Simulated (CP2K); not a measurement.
Crystal: Ta2C.

```
Ta C
1.0
     3.10590    0.00000    0.00000
    -1.55295    2.68979    0.00000
     0.00000    0.00000    4.94640
Ta C
2 1
Direct
  0.66667 0.33333 0.74799
  0.33333 0.66667 0.25201
  0.00000 0.00000 0.00000
```

- Program: CP2K 2026.2
- Task: single point
- Functional: PBE
- Potentials or basis: POTENTIAL_UZH Ta GTH-PBE-q13, C GTH-PBE-q4; TZVP-MOLOPT-PBE-GTH basis
- Density cutoff: 6123 eV
- k mesh: 10 × 10 × 6
- Occupations: fermi-dirac, width 0.05 eV
- Spin: no spin polarisation

On this cell: pressure 2.0 GPa; largest force 0.127 eV/Å; band gap on the k mesh none (metal or under the smearing width).

The same run follows on a disturbed copy (atoms moved at random, drawn with an rms of 0.05 Å):

```
Ta C
1.0
     3.10590    0.00000    0.00000
    -1.55295    2.68979    0.00000
     0.00000    0.00000    4.94640
Ta C
2 1
Cartesian
  1.5776 0.9184 3.7186
  -0.0101 1.7920 1.2819
  0.0349 -0.0012 0.0297
```

Question: What changes?

Answer: The energy (extrapolated to zero smearing) moves by +4.0 meV/atom; pressure 1.6 GPa; largest force 0.541 eV/Å; band gap on the k mesh none (metal or under the smearing width).

Forces in eV/Å, atoms in the order of the input:
```
Ta   0.067 -0.221  0.134
Ta   0.424  0.000 -0.081
C   -0.491  0.220 -0.053
```

Stress tensor (GPa, compression positive):
```
1.86 0.06 0.95
0.06 1.71 0.56
0.95 0.56 1.32
```

Caveats: the basis of atomic orbitals isn't converged, which shifts pressures, moduli and gaps.

Run times: of two timed runs behind this (PBE single point; inputs of 3 atoms), the shorter took 2.3 min of wall time and the longer 3 min, on one thread of Arm Neoverse V1. Launch command: `OMP_NUM_THREADS=1 cp2k.psmp -i ta2c_scf.inp -o ta2c_scf.out`. The hosts were shared with other jobs.
